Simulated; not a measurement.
Ga2O3 (R-3c), random displacements

All numbers below come from an electronic-structure code, DFT PBE, scalar-relativistic, plane waves, PAW. Cutoff 420 eV, Γ-centred 6×6×6 k-points, Gaussian smearing of 0.05 eV. No spin polarisation. Energies are free energies at this smearing, counted from the undisturbed cell; pressure is positive in compression.

The starting cell (relaxed at this level; this form isn't the usual structure):

```yaml
crystal:
  lattice:
    - [2.52872, 1.45996, 4.54104]
    - [-2.52872, 1.45996, 4.54104]
    - [0.00000, -2.91992, 4.54104]
  atoms:
    - { symbol: Ga, position: [0.35587, 0.35587, 0.35587] }
    - { symbol: Ga, position: [0.14413, 0.14413, 0.14413] }
    - { symbol: Ga, position: [0.64413, 0.64413, 0.64413] }
    - { symbol: Ga, position: [0.85587, 0.85587, 0.85587] }
    - { symbol: O, position: [0.55317, 0.94683, 0.25000] }
    - { symbol: O, position: [0.25000, 0.55317, 0.94683] }
    - { symbol: O, position: [0.94683, 0.25000, 0.55317] }
    - { symbol: O, position: [0.44683, 0.05317, 0.75000] }
    - { symbol: O, position: [0.75000, 0.44683, 0.05317] }
    - { symbol: O, position: [0.05317, 0.75000, 0.44683] }
```

After a displacement of all atoms with no net shift and a strain of the cell, the run gives ΔE = 417.2 meV/atom; stress (xx, yy, zz, yz, xz, xy; compression positive) (4.85, -3.12, 16.62, 2.03, -6.38, -1.10) GPa; gap on the mesh 0.77 eV.

```tsv
atom	Fx (eV/Å)	Fy	Fz
Ga1	2.262	1.210	-1.911
Ga2	-3.995	5.260	-2.114
Ga3	2.065	-1.235	-2.793
Ga4	-0.905	-3.738	2.371
O5	5.532	0.624	3.256
O6	-1.361	2.195	0.971
O7	-3.354	-2.135	3.077
O8	-0.947	0.055	1.268
O9	-1.141	0.336	-0.422
O10	1.844	-2.572	-3.703
```

Question: Which displacements (Å, in the unstrained cell) and strain were applied?

Answer:
| atom | ux | uy | uz |
| --- | --- | --- | --- |
| Ga1 | -0.13 | -0.07 | 0.22 |
| Ga2 | 0.14 | -0.18 | 0.07 |
| Ga3 | -0.16 | -0.05 | 0.16 |
| Ga4 | 0.15 | 0.21 | 0.04 |
| O5 | -0.19 | 0.12 | -0.25 |
| O6 | 0.05 | -0.10 | -0.07 |
| O7 | 0.17 | 0.13 | -0.06 |
| O8 | -0.06 | 0.02 | -0.15 |
| O9 | 0.13 | -0.08 | -0.05 |
| O10 | -0.11 | 0.00 | 0.10 |
Strain (Voigt, engineering shear): (0.0200, 0.0675, -0.0221, -0.0129, 0.0592, -0.0078).

Cost: 1 run of about 2.1 core-minutes, on Intel Xeon Processor @ 2.50GHz (Skylake/Cascade Lake) (shared hosts).